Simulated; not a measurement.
# HgS (Fm-3m): further runs

Runs on HgS. Level: PBE. Tasks: single point.

Program: an electronic-structure code. These are calculated values, not measurements. Logs are shortened: lines on timing, memory, paths and dates and some standing lists are left out, and cuts for length are marked.

**1. The crystal as given**

It takes space group Fm-3m (No. 225, cubic). The conventional cell has a = 5.582 Å, b = 5.582 Å, c = 5.582 Å, α = 90.00°, β = 90.00°, γ = 90.00°. Hg (site symmetry m-3m) has 6 S at 2.79 Å as nearest neighbours. S (site symmetry m-3m) has 6 Hg at 2.79 Å as nearest neighbours.

Measurements of this composition are mostly on another form, of space group No. 152.

**2. Single point, PBE, 20.43 Å³/atom (volume scaled by 0.94)**

Contents of input.yaml:

```yaml
crystal:
  lattice:
    - [0.0, 2.7337946267, 2.7337946267]
    - [2.7337946267, 0.0, 2.7337946267]
    - [2.7337946267, 2.7337946267, 0.0]
  atoms:
    - { symbol: Hg, position: [0.0, 0.0, 0.0] }
    - { symbol: S, position: [0.5, 0.5, 0.5] }
kpoints:
  mp_grid: { grid: [8, 8, 8] }
scf:
  occupations: { method: fermi_dirac, width: 0.05 }
hamiltonian:
  xc: pbe
  pseudopotentials: { kind: all_electron, lapw: { basis_error: 0.0005 } }
output:
  forces: true
  stress: true
  eigenvalues: true
```

Potentials or basis: all-electron LAPW, scalar-relativistic.

The run is started by

```console
$ dft run input.yaml --threads 1 --pin off --max-ram 3072MiB --backend cpu --events-out ev --progress --plain --runs-dir out
```

Standard output:

```text
Warning: RAYON_NUM_THREADS=1 ignored (pool sized by the plan → 1); use --threads N
LAPW: plane waves up to 7.733 Å⁻¹, error target 5.0e-4 eV per atom; small_component_spin mean_spin; S in spheres of 1.189 Å, 14 of its electrons in bands, Dirac shells []; Hg in spheres of 1.545 Å, 34 of its electrons in bands, Dirac shells [] (how accurate: hamiltonian.pseudopotentials.lapw.basis_error, Limitations)
Engine: dft, x86_64-unknown-linux-gnu
Pseudopotentials: kind: all_electron
Pseudopotential: Hg, LAPW, valence charge 34, lapw/all_electron/scalar/gaussian/Hg, Koelling and Harmon's equation, gaussian nucleus
Pseudopotential: S, LAPW, valence charge 14, lapw/all_electron/scalar/gaussian/S, Koelling and Harmon's equation, gaussian nucleus
Functional definition: PBE
  parameter kappa = 0.804
  parameter beta = 0.06672455060314922
  exchange = pbe_x(kappa = kappa, mu = beta*pi^2/3)
  correlation = pbe_c(beta = beta)
Crystal: 2 atoms, lattice volume = 40.863 Å³
Basis set: ecut = 227.8055648889757 eV, 331 PW (Γ), exchange–correlation at level 2
Bands: 29, of which v1, the nominal top of the filled ones, is band 24 counted from 1 (23 counted from 0)
Symmetry: 48 space group operations
Space group: Fm-3m (ITA 225), of the structure as read, at distance tolerance 3.4e-5 Å
k-points: 29 of 512
Non-local potential: Hg, projectors of the file, none
Non-local potential: S, projectors of the file, none
Initial density: superposition of atomic densities (chi_scale 0.1, normalization cell, long waves kept (reshape's long-wave potential 0.00 eV rms))
Initial wavefunctions: plane waves of lowest kinetic energy (no species holds an atomic orbital)
Functional: x = pbe(κ = 0.804, μ = 0.2195149727645171), c = pbe(β = 0.06672455060314922)
iter 1 solved again at ethr=2.08e-3 eV; its pass at ethr=1.00e-1 eV (dr2=9.97e-1 eV) is discarded
SCF iter   1: F=—  HF=-544692.902888 eV  |F-HF|=—  |Δ(HF+E_count)|=         —  Δρ=3.55e-2  dr2=9.98e-1  ethr=2.08e-3  ⟨swp⟩=2.0  Hψ=5278  notcnv=0
preconditioner: auto → LDOS  [metal: Δε(μ)=0.063 eV  Ē_g=12.115 eV  σ=0.050 eV  W_gap=0.30  n_scr=14 (ndim 8)  ℏωp=24.6 eV  f_vac=0.056  D(μ)=1.26/eV (n_scr^D=14)  β→1.0]
SCF iter   2: F=—  HF=-544692.498375 eV  |F-HF|=—  |Δ(HF+E_count)|=   4.05e-1  Δρ=1.32e-2  dr2=1.26e-1  ethr=2.08e-3  ⟨swp⟩=2.5  Hψ=2596  notcnv=0
iter 3 solved again at ethr=7.36e-7 eV; its pass at ethr=2.62e-4 eV (dr2=3.53e-4 eV) is discarded
SCF iter   3: F=—  HF=-544692.452853 eV  |F-HF|=—  |Δ(HF+E_count)|=   4.55e-2  Δρ=7.51e-4  dr2=3.52e-4  ethr=7.36e-7  ⟨swp⟩=2.1  Hψ=4308  notcnv=0
SCF iter   4: F=—  HF=-544692.452517 eV  |F-HF|=—  |Δ(HF+E_count)|=   3.37e-4  Δρ=4.50e-4  dr2=1.43e-4  ethr=7.34e-7  ⟨swp⟩=3.0  Hψ=2551  notcnv=0
SCF iter   5: F=—  HF=-544692.451642 eV  |F-HF|=—  |Δ(HF+E_count)|=   8.74e-4  Δρ=9.15e-5  dr2=2.68e-6  ethr=2.99e-7  ⟨swp⟩=2.0  Hψ=2441  notcnv=0
SCF iter   6: F=—  HF=-544692.451645 eV  |F-HF|=—  |Δ(HF+E_count)|=   2.94e-6  Δρ=2.76e-5  dr2=2.21e-7  ethr=5.57e-9  ⟨swp⟩=2.9  Hψ=2505  notcnv=0
SCF iter   7: F=-544692.451646 eV  HF=-544692.451646 eV  |F-HF|=9.08e-9  |Δ(HF+E_count)|=   3.41e-7  Δρ=4.05e-6  dr2=2.68e-9  ethr=4.61e-10  ⟨swp⟩=3.0  Hψ=2568  notcnv=0
SCF 1 converged in 7 iterations: F = -544692.451646 eV  dr2 = 2.68e-9
SCF converged after 7 iterations
Free energy (F): -544692.451646 eV
Harris-Foulkes:  -544692.451646 eV  (|F-HF|=9.08e-9)
Internal energy: -544692.443455 eV  (E = F + TS)
E sigma→0 (E₀):  -544692.447550 eV
Entropy (-TS):   -0.008191 eV (-4.095 meV/atom)
Fermi energy:    13.639605 eV
--- Per-component energies (eV) ---
  E_band       = -2659.867137
  E_kinetic    = 621640.579716
  E_xc         = -10833.864819
  E_electrostatic = -1155499.158352  (all electrons and nuclei)
  E_smearing   = -0.008191  (= −TS)
  E_closure    = 0.000000  (closes the sum)
  E_atoms      = -544688.254852  (free atoms, spherical and without spin; not in F)
  Σ components = -544692.451646   (vs F -544692.451646, Δ=0.00e0)
  Basis errors (estimates in eV, not in F): energy 1.9e-4 per atom: plane waves 1.7e-4 (9.6e-5 summed), levels above the bands 2.4e-92, relativity 2.8e-8, radial functions 2.1e-5, core shells 3.5e-7; eigenvalues (radial functions only) 1.7e-6; not estimated: angular momenta, meshes, grids; target (lapw.basis_error) 5.0e-4; muffin-tin radii S 1.189 Å, Hg 1.545 Å
--- Forces (eV/Å), atoms counted from 1 ---
  atom   1  Hg    -0.00000000    -0.00000000    -0.00000000
  atom   2  S      0.00000000    -0.00000000    -0.00000000
  max |Σ_I F_I| component: 1.81e-30 eV/Å
--- Stress (GPa, compression-positive) ---
        4.017363      -0.000000       0.000000
       -0.000000       4.017363       0.000000
        0.000000       0.000000       4.017363
  P = ⅓ Tr σ = 4.0174 GPa (40.174 kbar)
--- Band table (eV; the first three rows and the last of 29) ---
  k-point 0: bands = ["-191.8361", "-136.6189", "-136.6189", "-136.6189", "-100.6569", "-78.5958", "-78.5932", "-78.5932", "-78.5932", "-78.5911", "-78.5911", "-78.5911", "-49.1232", "-49.1232", "-49.1232", "-0.0151", "7.2127", "7.2127", "7.2127", "7.2186", "7.2186", "12.2003", "12.2003", "12.2003", "12.9434", "23.1738", "23.1738", "23.1738", "24.2731"]
  k-point 1: bands = ["-191.8361", "-136.6189", "-136.6189", "-136.6189", "-100.6569", "-78.5958", "-78.5932", "-78.5932", "-78.5932", "-78.5911", "-78.5911", "-78.5911", "-49.1235", "-49.1232", "-49.1232", "0.1336", "7.1039", "7.1039", "7.1636", "7.2665", "7.2665", "10.7802", "12.4194", "12.4194", "14.4319", "21.5461", "22.5876", "22.5876", "24.0993"]
  k-point 2: bands = ["-191.8361", "-136.6189", "-136.6189", "-136.6189", "-100.6569", "-78.5958", "-78.5932", "-78.5932", "-78.5932", "-78.5911", "-78.5911", "-78.5911", "-49.1244", "-49.1234", "-49.1234", "0.5363", "6.8563", "6.8563", "6.9325", "7.3982", "7.3982", "9.4224", "12.9503", "12.9503", "15.9726", "19.7271", "20.9472", "20.9472", "24.2541"]
  k-point 28: bands = ["-191.8361", "-136.6189", "-136.6189", "-136.6189", "-100.6569", "-78.5958", "-78.5932", "-78.5932", "-78.5932", "-78.5911", "-78.5911", "-78.5911", "-49.1248", "-49.1248", "-49.1242", "1.2021", "6.7642", "7.1158", "7.1158", "7.7168", "8.1999", "9.8063", "10.0855", "10.0855", "15.9491", "20.0040", "21.0043", "21.0043", "26.3275"]
```

Run time: 7 s. Hardware: 1 thread of Intel Xeon Platinum 8375C at 2.90GHz (Ice Lake), shared host; peak memory 0.35 GiB.

Results:

```
Free energy            : -544692.4516 eV
Pressure               : 4.0 GPa
Band gap on the k mesh : none (metal or under the smearing width)
```

**3. Single point, PBE, 20.87 Å³/atom (volume scaled by 0.96)**

input.yaml: that of step 2 with these lines changed.

```diff
@@ -2,5 +2,5 @@
   lattice:
-    - [0.0, 2.7337946267, 2.7337946267]
-    - [2.7337946267, 0.0, 2.7337946267]
-    - [2.7337946267, 2.7337946267, 0.0]
+    - [0.0, 2.7530473358, 2.7530473358]
+    - [2.7530473358, 0.0, 2.7530473358]
+    - [2.7530473358, 2.7530473358, 0.0]
   atoms:
```

Potentials or basis: all-electron LAPW, scalar-relativistic.

The run is started by

```console
$ dft run input.yaml --threads 1 --pin off --max-ram 3072MiB --backend cpu --events-out ev --progress --plain --runs-dir out
```

Run time: 7.1 s. Hardware: 1 thread of Intel Xeon Platinum 8375C at 2.90GHz (Ice Lake), shared host; peak memory 0.35 GiB.

The run converged. Its results:

| Item | Value |
| --- | --- |
| Free energy | -544692.4686 eV |
| Pressure | 2.3 GPa |
| Band gap on the k mesh | none (metal or under the smearing width) |

**4. Single point, PBE, 21.30 Å³/atom (volume scaled by 0.98)**

input.yaml: that of step 3 with these lines changed.

```diff
@@ -2,5 +2,5 @@
   lattice:
-    - [0.0, 2.7530473358, 2.7530473358]
-    - [2.7530473358, 0.0, 2.7530473358]
-    - [2.7530473358, 2.7530473358, 0.0]
+    - [0.0, 2.7720344692, 2.7720344692]
+    - [2.7720344692, 0.0, 2.7720344692]
+    - [2.7720344692, 2.7720344692, 0.0]
   atoms:
```

The run is started by

```console
$ dft run input.yaml --threads 1 --pin off --max-ram 3072MiB --backend cpu --events-out ev --progress --plain --runs-dir out
```

Wall time 6.9 s (1 thread of Intel Xeon Platinum 8375C at 2.90GHz (Ice Lake), shared host); peak memory 0.35 GiB.

The run converged. Its results:

```yaml
Free_energy: -544692.4767 eV
Pressure: 0.7 GPa
Band_gap_on_the_k_mesh: none (metal or under the smearing width)
```

**5. Single point, PBE, 21.74 Å³/atom**

input.yaml: that of step 4 with these lines changed.

```diff
@@ -2,5 +2,5 @@
   lattice:
-    - [0.0, 2.7720344692, 2.7720344692]
-    - [2.7720344692, 0.0, 2.7720344692]
-    - [2.7720344692, 2.7720344692, 0.0]
+    - [0.0, 2.790765, 2.790765]
+    - [2.790765, 0.0, 2.790765]
+    - [2.790765, 2.790765, 0.0]
   atoms:
```

The run is started by

```console
$ dft run input.yaml --threads 1 --pin off --max-ram 3072MiB --backend cpu --events-out ev --progress --plain --runs-dir out
```

Wall time 7.6 s (1 thread of Intel Xeon Platinum 8375C at 2.90GHz (Ice Lake), shared host); peak memory 0.35 GiB.

The run converged. Its results:

- Free energy: -544692.4770 eV
- Pressure: -0.6 GPa
- Band gap on the k mesh: none (metal or under the smearing width)

**6. Single point, PBE, 22.17 Å³/atom (volume scaled by 1.02)**

input.yaml: that of step 5 with these lines changed.

```diff
@@ -2,5 +2,5 @@
   lattice:
-    - [0.0, 2.790765, 2.790765]
-    - [2.790765, 0.0, 2.790765]
-    - [2.790765, 2.790765, 0.0]
+    - [0.0, 2.809247426, 2.809247426]
+    - [2.809247426, 0.0, 2.809247426]
+    - [2.809247426, 2.809247426, 0.0]
   atoms:
```

Potentials or basis: all-electron LAPW, scalar-relativistic.

The run is started by

```console
$ dft run input.yaml --threads 1 --pin off --max-ram 3072MiB --backend cpu --events-out ev --progress --plain --runs-dir out
```

Wall time 7.2 s (1 thread of Intel Xeon Platinum 8375C at 2.90GHz (Ice Lake), shared host); peak memory 0.35 GiB.

The run converged. Its results:

* Free energy: -544692.4703 eV
* Pressure: -1.8 GPa
* Band gap on the k mesh: none (metal or under the smearing width)

**7. Single point, PBE, 22.60 Å³/atom (volume scaled by 1.04)**

input.yaml: that of step 6 with these lines changed.

```diff
@@ -2,5 +2,5 @@
   lattice:
-    - [0.0, 2.809247426, 2.809247426]
-    - [2.809247426, 0.0, 2.809247426]
-    - [2.809247426, 2.809247426, 0.0]
+    - [0.0, 2.8274898036, 2.8274898036]
+    - [2.8274898036, 0.0, 2.8274898036]
+    - [2.8274898036, 2.8274898036, 0.0]
   atoms:
```

The run is started by

```console
$ dft run input.yaml --threads 1 --pin off --max-ram 3072MiB --backend cpu --events-out ev --progress --plain --runs-dir out
```

Run time: 7 s. Hardware: 1 thread of Intel Xeon Platinum 8375C at 2.90GHz (Ice Lake), shared host; peak memory 0.33 GiB.

Results (log left out):

| Property | Result |
| --- | --- |
| Free energy | -544692.4575 eV |
| Pressure | -2.9 GPa |
| Band gap on the k mesh | none (metal or under the smearing width) |

**8. Single point, PBE, 23.04 Å³/atom (volume scaled by 1.06)**

input.yaml: that of step 7 with these lines changed.

```diff
@@ -2,5 +2,5 @@
   lattice:
-    - [0.0, 2.8274898036, 2.8274898036]
-    - [2.8274898036, 0.0, 2.8274898036]
-    - [2.8274898036, 2.8274898036, 0.0]
+    - [0.0, 2.8454997784, 2.8454997784]
+    - [2.8454997784, 0.0, 2.8454997784]
+    - [2.8454997784, 2.8454997784, 0.0]
   atoms:
```

The run is started by

```console
$ dft run input.yaml --threads 1 --pin off --max-ram 3072MiB --backend cpu --events-out ev --progress --plain --runs-dir out
```

Run time: 6.8 s. Hardware: 1 thread of Intel Xeon Platinum 8375C at 2.90GHz (Ice Lake), shared host; peak memory 0.35 GiB.

Results (log left out):

```yaml
Free_energy: -544692.4392 eV
Pressure: -3.8 GPa
Band_gap_on_the_k_mesh: none (metal or under the smearing width)
```
